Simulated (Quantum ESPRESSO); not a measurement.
# ZrC (Fm-3m) in Quantum ESPRESSO: a series of runs, part 2 of 4

Quantum ESPRESSO 7.5. Earlier steps stand in the parts before.

### Step 3. Phonon dispersion, LDA

pw.in reads:

```
&CONTROL
  calculation = 'scf'
  prefix = 'pwscf'
  outdir = './tmp'
  pseudo_dir = './pseudo'
  tprnfor = .true.
  tstress = .true.
  disk_io = 'low'
/
&SYSTEM
  ibrav = 0
  nat = 2
  ntyp = 2
  ecutwfc = 82
  nbnd = 14
  occupations = 'smearing'
  smearing = 'mv'
  degauss = 0.01469973
/
&ELECTRONS
  conv_thr = 4d-10
  electron_maxstep = 120
  mixing_beta = 0.5
/
ATOMIC_SPECIES
Zr    91.2240 Zr.upf
C     12.0110 C.upf
CELL_PARAMETERS bohr
   0.0000000000    4.4692022847    4.4692022847
   4.4692022847    0.0000000000    4.4692022847
   4.4692022847    4.4692022847    0.0000000000
ATOMIC_POSITIONS bohr
Zr     4.4692022847    4.4692022847    4.4692022847
C      0.0000000000    0.0000000000    0.0000000000
K_POINTS automatic
8 8 8 0 0 0
```

relax.in reads:

```
&CONTROL
  calculation = 'vc-relax'
  prefix = 'pwscf'
  outdir = './tmp'
  pseudo_dir = './pseudo'
  tprnfor = .true.
  tstress = .true.
  disk_io = 'low'
  nstep = 40
  forc_conv_thr = 0.0001
  etot_conv_thr = 1d-06
/
&SYSTEM
  ibrav = 0
  nat = 2
  ntyp = 2
  ecutwfc = 82
  nbnd = 14
  occupations = 'smearing'
  smearing = 'mv'
  degauss = 0.01469973
/
&ELECTRONS
  conv_thr = 4d-10
  electron_maxstep = 120
  mixing_beta = 0.5
/
&IONS
  ion_dynamics = 'bfgs'
/
&CELL
  cell_dynamics = 'bfgs'
  press = 0
  press_conv_thr = 0.2
/
ATOMIC_SPECIES
Zr    91.2240 Zr.upf
C     12.0110 C.upf
CELL_PARAMETERS bohr
   0.0000000000    4.4692022847    4.4692022847
   4.4692022847    0.0000000000    4.4692022847
   4.4692022847    4.4692022847    0.0000000000
ATOMIC_POSITIONS bohr
Zr     4.4692022847    4.4692022847    4.4692022847
C      0.0000000000    0.0000000000    0.0000000000
K_POINTS automatic
8 8 8 0 0 0
```

scf2.in reads:

```
&CONTROL
  calculation = 'scf'
  prefix = 'pwscf'
  outdir = './tmp'
  pseudo_dir = './pseudo'
  tprnfor = .true.
  tstress = .true.
  disk_io = 'low'
/
&SYSTEM
  ibrav = 0
  nat = 2
  ntyp = 2
  ecutwfc = 82
  nbnd = 14
  occupations = 'smearing'
  smearing = 'mv'
  degauss = 0.01469973
/
&ELECTRONS
  conv_thr = 1d-13
  electron_maxstep = 120
  mixing_beta = 0.5
  startingpot = 'file'
  startingwfc = 'file'
/
ATOMIC_SPECIES
Zr    91.2240 Zr.upf
C     12.0110 C.upf
CELL_PARAMETERS bohr
   0.0000000000    4.3872504153    4.3872504153
   4.3872504153    0.0000000000    4.3872504153
   4.3872504153    4.3872504153    0.0000000000
ATOMIC_POSITIONS bohr
Zr     4.3872504153    4.3872504153    4.3872504153
C      0.0000000000    0.0000000000    0.0000000000
K_POINTS automatic
8 8 8 0 0 0
```

ph.in reads:

```
phonon_bands of ZrC
&INPUTPH
  prefix = 'pwscf'
  outdir = './tmp'
  tr2_ph = 1d-18
  fildyn = 'dyn'
  niter_ph = 90
  alpha_mix(1) = 0.4
  ldisp = .true.
  nq1 = 2
  nq2 = 2
  nq3 = 2
/
```

q2r.in reads:

```
&INPUT
  fildyn = 'dyn'
  zasr = 'crystal'
  flfrc = 'fc'
/
```

matdyn.in reads:

```
&INPUT
  asr = 'crystal'
  flfrc = 'fc'
  flfrq = 'freq'
  q_in_cryst_coord = .true.
  flvec = ' '
/
80
 0.0000000000  0.0000000000  0.0000000000
 0.0454545455  0.0000000000  0.0454545455
 0.0909090909  0.0000000000  0.0909090909
 0.1363636364  0.0000000000  0.1363636364
 0.1818181818  0.0000000000  0.1818181818
 0.2272727273  0.0000000000  0.2272727273
 0.2727272727  0.0000000000  0.2727272727
 0.3181818182  0.0000000000  0.3181818182
 0.3636363636  0.0000000000  0.3636363636
 0.4090909091  0.0000000000  0.4090909091
 0.4545454545  0.0000000000  0.4545454545
 0.5000000000  0.0000000000  0.5000000000
 0.5000000000  0.0500000000  0.5500000000
 0.5000000000  0.1000000000  0.6000000000
 0.5000000000  0.1500000000  0.6500000000
 0.5000000000  0.2000000000  0.7000000000
 0.5000000000  0.2500000000  0.7500000000
 0.4687500000  0.2812500000  0.7500000000
 0.4375000000  0.3125000000  0.7500000000
 0.4062500000  0.3437500000  0.7500000000
 0.3750000000  0.3750000000  0.7500000000
 0.3461538462  0.3461538462  0.6923076923
 0.3173076923  0.3173076923  0.6346153846
 0.2884615385  0.2884615385  0.5769230769
 0.2596153846  0.2596153846  0.5192307692
 0.2307692308  0.2307692308  0.4615384615
 0.2019230769  0.2019230769  0.4038461538
 0.1730769231  0.1730769231  0.3461538462
 0.1442307692  0.1442307692  0.2884615385
 0.1153846154  0.1153846154  0.2307692308
 0.0865384615  0.0865384615  0.1730769231
 0.0576923077  0.0576923077  0.1153846154
 0.0288461538  0.0288461538  0.0576923077
 0.0000000000  0.0000000000  0.0000000000
 0.0454545455  0.0454545455  0.0454545455
 0.0909090909  0.0909090909  0.0909090909
 0.1363636364  0.1363636364  0.1363636364
 0.1818181818  0.1818181818  0.1818181818
 0.2272727273  0.2272727273  0.2272727273
 0.2727272727  0.2727272727  0.2727272727
 0.3181818182  0.3181818182  0.3181818182
 0.3636363636  0.3636363636  0.3636363636
 0.4090909091  0.4090909091  0.4090909091
 0.4545454545  0.4545454545  0.4545454545
 0.5000000000  0.5000000000  0.5000000000
 0.5178571429  0.4642857143  0.5178571429
 0.5357142857  0.4285714286  0.5357142857
 0.5535714286  0.3928571429  0.5535714286
 0.5714285714  0.3571428571  0.5714285714
 0.5892857143  0.3214285714  0.5892857143
 0.6071428571  0.2857142857  0.6071428571
 0.6250000000  0.2500000000  0.6250000000
 0.5937500000  0.2500000000  0.6562500000
 0.5625000000  0.2500000000  0.6875000000
 0.5312500000  0.2500000000  0.7187500000
 0.5000000000  0.2500000000  0.7500000000
 0.5000000000  0.2750000000  0.7250000000
 0.5000000000  0.3000000000  0.7000000000
 0.5000000000  0.3250000000  0.6750000000
 0.5000000000  0.3500000000  0.6500000000
 0.5000000000  0.3750000000  0.6250000000
 0.5000000000  0.4000000000  0.6000000000
 0.5000000000  0.4250000000  0.5750000000
 0.5000000000  0.4500000000  0.5500000000
 0.5000000000  0.4750000000  0.5250000000
 0.5000000000  0.5000000000  0.5000000000
 0.4861111111  0.4861111111  0.5277777778
 0.4722222222  0.4722222222  0.5555555556
 0.4583333333  0.4583333333  0.5833333333
 0.4444444444  0.4444444444  0.6111111111
 0.4305555556  0.4305555556  0.6388888889
 0.4166666667  0.4166666667  0.6666666667
 0.4027777778  0.4027777778  0.6944444444
 0.3888888889  0.3888888889  0.7222222222
 0.3750000000  0.3750000000  0.7500000000
 0.6250000000  0.2500000000  0.6250000000
 0.5937500000  0.1875000000  0.5937500000
 0.5625000000  0.1250000000  0.5625000000
 0.5312500000  0.0625000000  0.5312500000
 0.5000000000  0.0000000000  0.5000000000
```

matdyn_dos.in reads:

```
&INPUT
  asr = 'crystal'
  flfrc = 'fc'
  dos = .true.
  fldos = 'phdos'
  nk1 = 12
  nk2 = 12
  nk3 = 12
  deltaE = 2
  flvec = ' '
  flfrq = ' '
/
```

matdyn_mesh.in reads:

```
&INPUT
  asr = 'crystal'
  flfrc = 'fc'
  flfrq = 'mesh'
  q_in_cryst_coord = .true.
  flvec = ' '
/
1000
 0.05000000  0.05000000  0.05000000
 0.05000000  0.05000000  0.15000000
 0.05000000  0.05000000  0.25000000
[... 997 further points of the even 10 x 10 x 10 mesh, shifted by half a step ...]
```

Potentials or basis: PseudoDojo 0.4.1 SR LDA standard.

The run is started by

```console
$ OMP_NUM_THREADS=1 pw.x -in pw.in > pw.out
$ OMP_NUM_THREADS=1 pw.x -in relax.in > relax.out
$ OMP_NUM_THREADS=1 pw.x -in scf2.in > scf2.out
$ OMP_NUM_THREADS=1 ph.x -in ph.in > ph.out
$ OMP_NUM_THREADS=1 q2r.x -in q2r.in > q2r.out
$ OMP_NUM_THREADS=1 matdyn.x -in matdyn.in > matdyn.out
$ OMP_NUM_THREADS=1 matdyn.x -in matdyn_dos.in > matdyn_dos.out
$ OMP_NUM_THREADS=1 matdyn.x -in matdyn_mesh.in > matdyn_mesh.out
```

pw.out:

```text
This program is part of the open-source Quantum ESPRESSO suite
     for quantum simulation of materials; please cite
         "P. Giannozzi et al., J. Phys.:Condens. Matter 21 395502 (2009);
         "P. Giannozzi et al., J. Phys.:Condens. Matter 29 465901 (2017);
         "P. Giannozzi et al., J. Chem. Phys. 152 154105 (2020);
     in publications or presentations arising from this work. More details at

     Message from routine setup:
     using ibrav=0 with symmetry is DISCOURAGED, use correct ibrav instead

     G-vector sticks info
     --------------------
     sticks:   dense  smooth     PW     G-vecs:    dense   smooth      PW
     Sum         913     913    271                17933    17933    2975

     Using Slab Decomposition

     bravais-lattice index     =            0
     lattice parameter (alat)  =       6.3204  a.u.
     unit-cell volume          =     178.5336 (a.u.)^3
     number of atoms/cell      =            2
     number of atomic types    =            2
     number of electrons       =        16.00
     number of Kohn-Sham states=           14
     kinetic-energy cutoff     =      82.0000  Ry
     charge density cutoff     =     328.0000  Ry
     scf convergence threshold =      4.0E-10
     mixing beta               =       0.5000
     number of iterations used =            8  plain     mixing
     Exchange-correlation= SLA  PW   NOGX NOGC
                           (   1   4   0   0   0   0   0)

[... 91 lines left out ...]

     total energy              =    -113.30706069 Ry
     estimated scf accuracy    <       0.63120381 Ry
[... 57 lines left out ...]
     iteration # 10     ecut=    82.00 Ry     beta= 0.50
     Davidson diagonalization with overlap
     ethr =  2.08E-11,  avg # of iterations =  2.5

     End of self-consistent calculation

          k = 0.0000 0.0000 0.0000 (  2229 PWs)   bands (ev):

   -33.6554 -11.4283 -11.4283 -11.4283   3.2693  15.3286  15.3286  15.3286
    15.4116  15.4116  15.4116  17.1299  17.1299  21.5311
[... 93 lines left out ...]
   -33.5321 -12.0058 -11.8807 -11.6307   5.0882  11.3646  12.1044  12.8384
    15.8387  19.1113  19.6209  21.5791  21.7254  26.1357

          k =-0.7071 0.0000 0.0000 (  2232 PWs)   bands (ev):

   -33.5296 -12.1240 -11.6982 -11.6982   4.4778  12.3186  12.6337  14.4374
    14.4374  18.7377  19.8698  19.8698  22.2080  24.4517

          k = 0.3536 0.1768 0.0000 (  2233 PWs)   bands (ev):
[... 26 lines left out ...]
   -33.5386 -11.9883 -11.8645 -11.6102   5.4090  10.7679  12.0458  12.1802
    17.5798  17.8266  19.6050  20.9658  22.8740  26.1375

          k =-0.7071 0.1768-0.0000 (  2236 PWs)   bands (ev):

   -33.5295 -12.0635 -11.7624 -11.7084   4.7890  12.1936  12.2542  12.9318
    15.5393  19.3138  19.8744  20.0212  22.0273  25.5526

          k =-0.7071 0.3536 0.0000 (  2244 PWs)   bands (ev):

   -33.5294 -11.9148 -11.9148 -11.7185   5.1559  11.7800  12.0513  12.0513
    17.5830  17.5830  19.8790  21.2379  21.3205  27.5925

     the Fermi energy is    14.3364 ev

!    total energy              =    -113.56672291 Ry
     estimated scf accuracy    <          1.4E-10 Ry
     smearing contrib. (-TS)   =       0.00006978 Ry
     internal energy E=F+TS    =    -113.56679269 Ry

     The total energy is F=E-TS. E is the sum of the following terms:
     one-electron contribution =      -8.33482880 Ry
     hartree contribution      =      12.76100059 Ry
     xc contribution           =     -24.21870283 Ry
     ewald contribution        =     -93.77426165 Ry

     convergence has been achieved in  10 iterations

     Forces acting on atoms (cartesian axes, Ry/au):

     atom    1 type  1   force =     0.00000000    0.00000000   -0.00000000
     atom    2 type  2   force =    -0.00000000    0.00000000    0.00000000

     Total force =     0.000000     Total SCF correction =     0.000000

     Computing stress (Cartesian axis) and pressure

          total   stress  (Ry/bohr**3)                   (kbar)     P=     -122.93
  -0.00083565   0.00000000   0.00000000         -122.93        0.00        0.00
   0.00000000  -0.00083565   0.00000000            0.00     -122.93        0.00
   0.00000000   0.00000000  -0.00083565            0.00        0.00     -122.93

=------------------------------------------------------------------------------=
   JOB DONE.
=------------------------------------------------------------------------------=
```

relax.out:

```text
This program is part of the open-source Quantum ESPRESSO suite
     for quantum simulation of materials; please cite
         "P. Giannozzi et al., J. Phys.:Condens. Matter 21 395502 (2009);
         "P. Giannozzi et al., J. Phys.:Condens. Matter 29 465901 (2017);
         "P. Giannozzi et al., J. Chem. Phys. 152 154105 (2020);
[... 1509 lines left out ...]
   0.00000000  -0.00000240   0.00000000            0.00       -0.35        0.00
  -0.00000000   0.00000000  -0.00000240           -0.00        0.00       -0.35

=------------------------------------------------------------------------------=
   JOB DONE.
=------------------------------------------------------------------------------=
```

scf2.out:

```text
This program is part of the open-source Quantum ESPRESSO suite
     for quantum simulation of materials; please cite
         "P. Giannozzi et al., J. Phys.:Condens. Matter 21 395502 (2009);
         "P. Giannozzi et al., J. Phys.:Condens. Matter 29 465901 (2017);
         "P. Giannozzi et al., J. Chem. Phys. 152 154105 (2020);
[... 311 lines left out ...]
  -0.00000000  -0.00000240   0.00000000           -0.00       -0.35        0.00
   0.00000000   0.00000000  -0.00000240            0.00        0.00       -0.35

=------------------------------------------------------------------------------=
   JOB DONE.
=------------------------------------------------------------------------------=
```

Run time: 7.1 min. Hardware: 1 thread of Intel Xeon 6975P-C (Granite Rapids), shared host; peak memory 0.09 GiB.

Results:

```yaml
Free_energy: -1545.2110 eV
Relaxed_volume: 12.51 Å³/atom
Relaxed_cell: a = 3.283 Å, b = 3.283 Å, c = 3.283 Å, α = 60.00°, β = 60.00°, γ = 60.00°
Space_group_after_relaxing_to_0.05_Å: Fm-3m (No. 225)
Pressure_after_relaxing: 0.0 GPa
Band_gap_on_the_k_mesh: none (metal or under the smearing width)
Highest_phonon_frequency: 677 cm⁻¹
Zero-point_energy: 0.071 eV/atom
```

Step by step:
| step | energy change (eV) | largest force (eV/Å) | pressure (GPa) | volume (Å³) |
| --- | --- | --- | --- | --- |
| 1 | 0.0000 | 0.0000 | -12.29 | 26.46 |
| 2 | -0.0562 | 0.0000 | 1.96 | 24.83 |
| 3 | -0.0574 | 0.0000 | -0.16 | 25.04 |
| 4 | -0.0574 | 0.0000 | 0.00 | 25.03 |

Final structure:
```
CELL_PARAMETERS angstrom
0.00000 2.32163 2.32163
2.32163 0.00000 2.32163
2.32163 2.32163 0.00000
ATOMIC_POSITIONS crystal
Zr 0.50000 0.50000 0.50000
C 0.00000 0.00000 0.00000
```

Phonon frequencies in cm⁻¹ (negative: imaginary):
```tsv
q point	frequencies
(0.000, 0.000, 0.000)	0 0 0 461 461 461
(0.318, 0.000, 0.318)	206 206 248 504 504 546
(0.500, 0.150, 0.650)	232 242 271 507 520 555
(0.346, 0.346, 0.692)	207 265 277 502 565 573
(0.144, 0.144, 0.288)	128 170 221 484 511 550
(0.091, 0.091, 0.091)	62 62 103 467 467 480
(0.409, 0.409, 0.409)	187 187 324 532 532 662
(0.589, 0.321, 0.589)	205 244 295 509 549 602
(0.500, 0.275, 0.725)	231 258 265 516 549 555
(0.500, 0.450, 0.550)	195 200 331 534 539 668
(0.431, 0.431, 0.639)	201 229 310 518 545 628
(0.562, 0.125, 0.562)	222 238 274 488 505 551
```

Phonon frequencies at the corners of the path (cm⁻¹, interpolated; i marks imaginary ones):
| point | frequencies |
| --- | --- |
| Γ | 0 0 0 461 461 461 |
| X | 225 225 275 484 484 546 |
| W | 236 260 260 518 549 549 |
| K | 213 265 269 498 552 561 |
| L | 193 193 335 538 538 677 |
| U | 213 265 269 498 552 561 |

Phonon states per cell in windows of 50 cm⁻¹ (negative: imaginary):
```csv
from (cm⁻¹),total,Zr,C
0,0.00,0.00,0.00
50,0.03,0.03,0.00
100,0.13,0.12,0.01
150,0.67,0.65,0.01
200,1.21,1.20,0.01
250,0.76,0.76,0.00
300,0.20,0.19,0.00
350,0.00,0.00,0.00
400,0.00,0.00,0.00
450,0.29,0.01,0.27
500,1.68,0.02,1.66
550,0.66,0.00,0.66
600,0.32,0.00,0.32
650,0.04,0.00,0.04
```

Harmonic thermodynamics per atom at this volume (zero-point energy 71.4 meV, Debye temperature from the second moment 775 K):
```
 T (K)  free energy (meV)  entropy (k_B)  heat capacity Cv (k_B)
    50               71.4           0.04                    0.14
   100               70.7           0.31                    0.72
   200               64.6           1.13                    1.69
298.15               51.7           1.91                    2.23
   500                6.7           3.19                    2.68
   800              -93.9           4.50                    2.86
```

Caveat: the mesh is thin for the phonons of a metal; the q mesh is small, so phonon branches between its points and thermal values are rough.

(Part 2 of 4 ends here.)
